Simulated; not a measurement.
# SnPt (P6_3/mmc): convergence with k mesh

Aim: find how far k mesh must go before the results for SnPt settle, at r2SCAN. This setting moves, with any that are tied to it; all else stays.

Program: an electronic-structure code. These are calculated values, not measurements. Logs are shortened: lines on timing, memory, paths and dates and some standing lists are left out, and cuts for length are marked.

## 1. Starting point

It takes space group P6_3/mmc (No. 194, hexagonal). Conventional cell: a = 4.101 Å, b = 4.101 Å, c = 5.441 Å, α = 90.00°, β = 90.00°, γ = 120.00°. Pt (site symmetry -3m) has 2 Pt at 2.72 Å and 6 Sn at 2.73 Å as nearest neighbours. Around Sn (site symmetry -6m2) lie 6 Pt at 2.73 Å.

## 2. With k mesh 2 × 2 × 2

The input, input.yaml:

```yaml
crystal:
  lattice:
    - [4.1014, 0.0, 0.0]
    - [-2.0507, 3.5519165911, 0.0]
    - [0.0, 0.0, 5.4405]
  atoms:
    - { symbol: Pt, position: [0.0, 0.0, 0.5] }
    - { symbol: Pt, position: [0.0, 0.0, 0.0] }
    - { symbol: Sn, position: [0.6666666667, 0.3333333333, 0.75] }
    - { symbol: Sn, position: [0.3333333333, 0.6666666667, 0.25] }
hamiltonian:
  xc: r2scan
  pseudopotentials: { kind: nc, accuracy: standard }
kpoints:
  mp_grid: { grid: [2, 2, 2] }
scf:
  occupations: { method: fermi_dirac, width: 0.05 }
output:
  forces: true
  stress: true
  eigenvalues: true
```

Potentials or basis: PseudoDojo standard (PBE files).

Started as:

```bash
> dft run input.yaml --threads 2 --pin off --max-ram 5632MiB --backend cpu --events-out ev --progress --plain --runs-dir out
```

It took 3.5 s on 2 threads of Arm Neoverse V2, shared host; peak memory 0.81 GiB.

What came out:

| Item | Value |
| --- | --- |
| Free energy | -11575.2418 eV |
| Pressure | -1.9 GPa |
| Band gap on the k mesh | none (metal or under the smearing width) |

## 3. With k mesh 3 × 3 × 2

Changes to input.yaml since step 2:

```diff
@@ -14,3 +14,3 @@
 kpoints:
-  mp_grid: { grid: [2, 2, 2] }
+  mp_grid: { grid: [3, 3, 2] }
 scf:
```

Potentials or basis: PseudoDojo standard (PBE files).

Started as:

```bash
> dft run input.yaml --threads 2 --pin off --max-ram 5632MiB --backend cpu --events-out ev --progress --plain --runs-dir out
```

Run time: 4.4 s. Hardware: 2 threads of Arm Neoverse V2, shared host; peak memory 0.84 GiB.

What came out:

- Free energy: -11574.3282 eV
- Pressure: 2.7 GPa
- Band gap on the k mesh: none (metal or under the smearing width)

## 4. With k mesh 4 × 4 × 3

Changes to input.yaml since step 3:

```diff
@@ -14,3 +14,3 @@
 kpoints:
-  mp_grid: { grid: [3, 3, 2] }
+  mp_grid: { grid: [4, 4, 3] }
 scf:
```

Started as:

```bash
> dft run input.yaml --threads 2 --pin off --max-ram 5632MiB --backend cpu --events-out ev --progress --plain --runs-dir out
```

It took 4.7 s on 2 threads of Arm Neoverse V2, shared host; peak memory 0.85 GiB.

What came out:

```
Free energy            : -11574.2162 eV
Pressure               : 2.6 GPa
Band gap on the k mesh : none (metal or under the smearing width)
```

## 5. With k mesh 6 × 6 × 4

Changes to input.yaml since step 4:

```diff
@@ -14,3 +14,3 @@
 kpoints:
-  mp_grid: { grid: [4, 4, 3] }
+  mp_grid: { grid: [6, 6, 4] }
 scf:
```

Started as:

```bash
> dft run input.yaml --threads 2 --pin off --max-ram 5632MiB --backend cpu --events-out ev --progress --plain --runs-dir out
```

It took 9.9 s on 2 threads of Arm Neoverse V2, shared host; peak memory 0.91 GiB.

What came out:

```yaml
Free_energy: -11574.1583 eV
Pressure: 2.4 GPa
Band_gap_on_the_k_mesh: none (metal or under the smearing width)
```

## 6. With k mesh 7 × 7 × 5

Changes to input.yaml since step 5:

```diff
@@ -14,3 +14,3 @@
 kpoints:
-  mp_grid: { grid: [6, 6, 4] }
+  mp_grid: { grid: [7, 7, 5] }
 scf:
```

Potentials or basis: PseudoDojo standard (PBE files).

Started as:

```bash
> dft run input.yaml --threads 2 --pin off --max-ram 5632MiB --backend cpu --events-out ev --progress --plain --runs-dir out
```

It took 13 s on 2 threads of Arm Neoverse V2, shared host; peak memory 0.92 GiB.

Results (log left out):

* Free energy: -11574.1566 eV
* Pressure: 2.2 GPa
* Band gap on the k mesh: none (metal or under the smearing width)

## 7. With k mesh 9 × 9 × 6

Changes to input.yaml since step 6:

```diff
@@ -14,3 +14,3 @@
 kpoints:
-  mp_grid: { grid: [7, 7, 5] }
+  mp_grid: { grid: [9, 9, 6] }
 scf:
```

Started as:

```bash
> dft run input.yaml --threads 2 --pin off --max-ram 5632MiB --backend cpu --events-out ev --progress --plain --runs-dir out
```

Wall time 25 s (2 threads of Arm Neoverse V2, shared host); peak memory 1 GiB.

The run converged. Its results:

```
Free energy            : -11574.1935 eV
Pressure               : 2.5 GPa
Band gap on the k mesh : none (metal or under the smearing width)
```

## 8. With k mesh 10 × 10 × 7

Changes to input.yaml since step 7:

```diff
@@ -14,3 +14,3 @@
 kpoints:
-  mp_grid: { grid: [9, 9, 6] }
+  mp_grid: { grid: [10, 10, 7] }
 scf:
```

Started as:

```bash
> dft run input.yaml --threads 2 --pin off --max-ram 5632MiB --backend cpu --events-out ev --progress --plain --runs-dir out
```

It took 28 s on 2 threads of Arm Neoverse V2, shared host; peak memory 1.1 GiB.

It converged, with:

```
Free energy            : -11574.1851 eV
Pressure               : 2.5 GPa
Band gap on the k mesh : none (metal or under the smearing width)
```

## 9. With k mesh 12 × 12 × 8

Changes to input.yaml since step 8:

```diff
@@ -14,3 +14,3 @@
 kpoints:
-  mp_grid: { grid: [10, 10, 7] }
+  mp_grid: { grid: [12, 12, 8] }
 scf:
```

Potentials or basis: PseudoDojo standard (PBE files).

Started as:

```bash
> dft run input.yaml --threads 2 --pin off --max-ram 5632MiB --backend cpu --events-out ev --progress --plain --runs-dir out
```

Standard output:

```text
Warning: hamiltonian.xc reads the kinetic-energy density τ on the library's norm-conserving files, and those of Pt, Sn were made for PBE. This build holds files of Pt, Sn that were made for r²SCAN, which a deck under this functional can read where it names no table (hamiltonian.pseudopotentials.accuracy or source), types no xc_functional and has no exact exchange, max_exx_coeff or level of output.embedding that keeps them out. To compare such runs, type hamiltonian.pseudopotentials: {kind: paw, frozen_core: stored} on both or, where PAW refuses one, {kind: nc, accuracy: standard}
Warning: RAYON_NUM_THREADS=2 ignored (pool sized by the plan → 2); use --threads N
Engine: dft, aarch64-unknown-linux-gnu
Pseudopotentials: kind: nc
Pseudopotential: Pt, nc, valence charge 18, recommended cutoff 1142.878222 eV (normal), Pt.nc.paw (PseudoDojo's, or run here from an input of PseudoDojo's; its table is named by hamiltonian.pseudopotentials.accuracy)
Pseudopotential: Sn, nc, valence charge 14, recommended cutoff 979.609905 eV (normal), Sn.nc.paw (PseudoDojo's, or run here from an input of PseudoDojo's; its table is named by hamiltonian.pseudopotentials.accuracy)
Functional definition: r2SCAN
  parameter k0 = 0.174
  parameter k1 = 0.065
  parameter a1 = 4.9479
  exchange = r2scan_x(k0 = k0, k1 = k1, a1 = a1)
  correlation = r2scan_c
Crystal: 4 atoms, lattice volume = 79.256 Å³
Basis set: ecut = 1142.878222 eV, 6965 PW (Γ), exchange–correlation on 192×192×240 points (64 copies of the dense FFT grid, shifted against one another)
Bands: 39, of which v1, the nominal top of the filled ones, is band 32 counted from 1 (31 counted from 0)
Symmetry: 24 space group operations
Space group: P63/mmc (ITA 194), of the structure as read, at distance tolerance 4.3e-5 Å
k-points: 95 of 1152
Non-local potential: Pt, projectors of the file, l = 0: 2, l = 1: 2, l = 2: 2, l = 3: 2
Non-local potential: Sn, projectors of the file, l = 0: 2, l = 1: 2, l = 2: 2, l = 3: 2
Initial density: superposition of atomic densities (chi_scale 0.1, normalization cell, long waves kept (reshape's long-wave potential 0.00 eV rms))
Initial wavefunctions: pseudopotential atomic-orbital guess
Functional: x = r2scan, c = r2scan; τ floored in thin density (d = 2e-4 eV/Å³)
SCF iter   1: F=—  HF=-11574.759939 eV  |F-HF|=—  |Δ(HF+E_count)|=         —  Δρ=6.92e-2  dr2=3.84e0  dr2_τ=1.21e0  ethr=3.10e-3  ⟨swp⟩=6.6  Hψ=14210  notcnv=0  defer=1
preconditioner: auto → Kerker (q_TF=auto, 2.633 Å⁻¹)  [metal: Δε(μ)=0.035 eV  Ē_g=16.414 eV  σ=0.050 eV  W_gap=0.17  n_scr=22 (ndim 8)  ℏωp=28.9 eV  f_vac=0.000  D(μ)=1.33/eV (n_scr^D=2)]
SCF iter   2: F=—  HF=-11574.141836 eV  |F-HF|=—  |Δ(HF+E_count)|=   6.18e-1  Δρ=2.54e-2  dr2=2.77e-1  dr2_τ=7.80e-1  ethr=3.10e-3  ⟨swp⟩=2.0  Hψ=5900  notcnv=0  defer=139
SCF iter   3: F=—  HF=-11574.163757 eV  |F-HF|=—  |Δ(HF+E_count)|=   2.19e-2  Δρ=9.37e-3  dr2=3.97e-2  dr2_τ=3.16e-2  ethr=4.33e-4  ⟨swp⟩=2.8  Hψ=7040  notcnv=0  defer=137
SCF iter   4: F=—  HF=-11574.185047 eV  |F-HF|=—  |Δ(HF+E_count)|=   2.13e-2  Δρ=2.19e-3  dr2=6.36e-3  dr2_τ=3.54e-3  ethr=6.20e-5  ⟨swp⟩=2.0  Hψ=5698  notcnv=0  defer=137
SCF iter   5: F=—  HF=-11574.185409 eV  |F-HF|=—  |Δ(HF+E_count)|=   3.62e-4  Δρ=5.25e-4  dr2=2.37e-4  dr2_τ=1.15e-4  ethr=9.94e-6  ⟨swp⟩=2.0  Hψ=5699  notcnv=0  defer=135
SCF iter   6: F=—  HF=-11574.185455 eV  |F-HF|=—  |Δ(HF+E_count)|=   4.62e-5  Δρ=1.09e-4  dr2=9.85e-6  dr2_τ=5.12e-6  ethr=3.71e-7  ⟨swp⟩=2.0  Hψ=6183  notcnv=0  defer=135
SCF iter   7: F=—  HF=-11574.185237 eV  |F-HF|=—  |Δ(HF+E_count)|=   2.18e-4  Δρ=2.73e-5  dr2=7.75e-7  dr2_τ=2.44e-7  ethr=1.54e-8  ⟨swp⟩=2.0  Hψ=6145  notcnv=0  defer=135
SCF iter   8: F=-11574.185237 eV  HF=-11574.185237 eV  |F-HF|=7.66e-9  |Δ(HF+E_count)|=   3.93e-8  Δρ=4.82e-6  dr2=1.64e-8  dr2_τ=6.11e-9  ethr=1.56e-10  ⟨swp⟩=11.2  Hψ=18145  notcnv=0
SCF 1 converged in 8 iterations: F = -11574.185237 eV  dr2 = 1.64e-8
SCF converged after 8 iterations
Free energy (F): -11574.185237 eV
Harris-Foulkes:  -11574.185237 eV  (|F-HF|=7.66e-9)
Internal energy: -11574.173784 eV  (E = F + TS)
E sigma→0 (E₀):  -11574.179510 eV
Entropy (-TS):   -0.011453 eV (-2.863 meV/atom)
Fermi energy:    16.493995 eV
--- Per-component energies (eV) ---
  E_band       = -568.809466
  E_kinetic    = 4619.137479
  E_local      = -6479.429233  (includes V_loc(G=0)·N_el)
  E_nonlocal   = -1701.723975
  E_hartree    = 2349.802558
  E_xc         = -2679.771749
  E_vxc        = -1832.888514  (∫ρ·V_xc dr)
  E_vtau       = 126.492041  (kinetic-family band-sum trace: ∫τ·v_τ [+ j·A + Jᵃ·Aᵃ] dr)
  E_ewald      = -7682.188864
  E_smearing   = -0.011453  (= −TS)
  E_closure    = 0.000000  (closes the sum)
  Σ components = -11574.185237   (vs F -11574.185237, Δ=0.00e0)
--- Forces (eV/Å), atoms counted from 1 ---
  atom   1  Pt    -0.00000000    -0.00000000     0.00000000
  atom   2  Pt     0.00000000    -0.00000000     0.00000000
  atom   3  Sn    -0.00000000     0.00000000    -0.00000000
  atom   4  Sn     0.00000000    -0.00000000     0.00000000
  max |Σ_I F_I| component: 2.31e-18 eV/Å
--- Stress (GPa, compression-positive) ---
        2.441299       0.000000       0.000000
       -0.000000       2.441299       0.000000
        0.000000       0.000000       2.331011
  P = ⅓ Tr σ = 2.4045 GPa (24.045 kbar)
--- Band table (eV; the first three rows and the last of 95) ---
  k-point 0: bands = ["-84.8823", "-84.8659", "-38.3101", "-38.0472", "-38.0472", "-38.0142", "-38.0142", "-37.9776", "-5.4515", "-5.4515", "-5.3978", "-5.3978", "-5.3820", "-5.3768", "-5.3768", "-5.3642", "-5.3436", "-5.3436", "4.5193", "9.7072", "9.9741", "10.5821", "10.8483", "10.8483", "12.1060", "12.1060", "13.0827", "13.0827", "14.4369", "14.4369", "17.7882", "18.2952", "18.2952", "20.6920", "21.4824", "22.0514", "22.0514", "22.5607", "23.6345"]
  k-point 1: bands = ["-84.8817", "-84.8666", "-38.2976", "-38.0459", "-38.0459", "-38.0154", "-38.0154", "-37.9905", "-5.4485", "-5.4485", "-5.3983", "-5.3983", "-5.3812", "-5.3767", "-5.3767", "-5.3647", "-5.3465", "-5.3465", "4.6158", "8.7280", "10.7011", "10.9199", "10.9199", "10.9544", "12.1606", "12.1606", "12.9901", "12.9901", "14.2469", "14.2469", "17.4900", "18.5536", "18.5536", "20.8718", "20.9623", "21.9858", "21.9858", "22.9148", "23.6718"]
  k-point 2: bands = ["-84.8799", "-84.8683", "-38.2621", "-38.0424", "-38.0424", "-38.0271", "-38.0190", "-38.0190", "-5.4399", "-5.4399", "-5.4003", "-5.4003", "-5.3789", "-5.3760", "-5.3760", "-5.3663", "-5.3541", "-5.3541", "4.9018", "7.7019", "11.0437", "11.1298", "11.1298", "11.8865", "12.3214", "12.3214", "12.7247", "12.7247", "13.8163", "13.8163", "16.9686", "19.1862", "19.1862", "19.7769", "21.5826", "21.7684", "21.7684", "23.3441", "23.7792"]
  k-point 94: bands = ["-84.8741", "-84.8741", "-38.1451", "-38.1451", "-38.0330", "-38.0330", "-38.0324", "-38.0324", "-5.4178", "-5.4178", "-5.4049", "-5.4049", "-5.3729", "-5.3729", "-5.3711", "-5.3711", "-5.3362", "-5.3362", "7.9865", "7.9865", "11.0418", "11.0418", "11.1853", "11.1853", "12.2279", "12.2279", "12.9439", "12.9439", "13.0573", "13.0573", "14.9809", "14.9809", "15.3544", "15.3544", "23.0998", "23.0998", "24.3208", "24.3208", "24.9912"]
```

It took 39 s on 2 threads of Arm Neoverse V2, shared host; peak memory 1.3 GiB.

What came out:

```yaml
Free_energy: -11574.1852 eV
Pressure: 2.4 GPa
Band_gap_on_the_k_mesh: none (metal or under the smearing width)
```

## 10. Result

```tsv
k mesh	energy less the tightest run, at zero smearing (meV/atom)	pressure (GPa)	SCF cycles	CPU time (s)	peak memory (GiB)
2 × 2 × 2	-261.67	-1.90	8	6.8	0.81
3 × 3 × 2	-37.06	2.74	7	8.7	0.84
4 × 4 × 3	-7.92	2.60	7	9.2	0.85
6 × 6 × 4	7.33	2.43	7	20	0.91
7 × 7 × 5	7.83	2.22	8	25	0.92
9 × 9 × 6	-2.08	2.51	8	49	1
10 × 10 × 7	0.03	2.50	8	55	1.1
12 × 12 × 8	0.00	2.40	8	78	1.3
```

Against the tightest run, the energy stays within 1 meV/atom from 10 × 10 × 7 on. Not settled before the last step: the pressure (to 0.1 GPa). Meshes of other sizes hit other points, so gaps and Fermi surfaces needn't settle smoothly. The tightest run that finished is the yardstick and may itself not be fully converged.

Caveats: the meta-GGA runs on potentials made for a GGA; the potentials were made for another functional, which shifts forces and pressure.
